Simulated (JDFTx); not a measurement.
**TiSe2: single point with PBEsol**

TiSe2:

```
Se Ti
1.0
     3.53600    0.00000    0.00000
    -1.76800    3.06227    0.00000
     0.00000    0.00000    6.00400
Se Ti
2 1
Cartesian
  1.7680 1.0208 4.4718
  0.0000 2.0415 1.5322
  0.0000 0.0000 0.0000
```

```yaml
Program: JDFTx 1.7.0 (patched build)
Task: single point
Functional: PBEsol
Potentials_or_basis: PseudoDojo-SR-PBEsol-0.4.1-standard with smoothed tails
Cutoff: 1170 eV
Density_cutoff: 9361 eV
k_mesh: 9 × 9 × 5
Occupations: fermi-dirac, width 0.05 eV
Spin: no spin polarisation
Local_potential_set_to_-Z/r_beyond: 6 bohr
Density_cutoff_over_wavefunction_cutoff: 8
Max_SCF_steps: 100
SCF_threshold_on_the_energy: 1e-09 Ha
Solver_of_the_electrons: scf
Further_solve_for_the_empty_bands: yes
```

```json
{
  "Pressure": "-2.3 GPa",
  "Largest force": "0.097 eV/Å",
  "Band gap on the k mesh": "none (metal or under the smearing width)",
  "Loewdin charges": "Se -0.26; Ti +0.68 e"
}
```

Forces on the atoms (eV/Å):
```
Se   0.000  0.000  0.097
Se   0.000  0.000 -0.097
Ti   0.000  0.000  0.000
```

Stress tensor (GPa, compression positive):
```
-2.78  0.00  0.00
 0.00 -2.78  0.00
 0.00  0.00 -1.47
```

Levels at points of the mesh, in eV from the Fermi level:
```csv
k point,band 19,band 20,band 21,band 22,band 23,band 24,band 25,band 26
"(0.00, 0.00, 0.00)",-2.29,0.22,0.47,0.47,0.50,0.50,0.64,3.36
```

It took 7.3 min on 1 thread of Intel(R) Xeon(R) Platinum 8259CL CPU @ 2.50GHz (Skylake/Cascade Lake), on a shared host, peak memory 0.44 GiB.

Caveat: the atomic charges don't sum to the cell's charge; the empty levels aren't tightly converged; this functional lacks dispersion, which binds the layers, so the pressure and a relaxed spacing across them are unreliable.
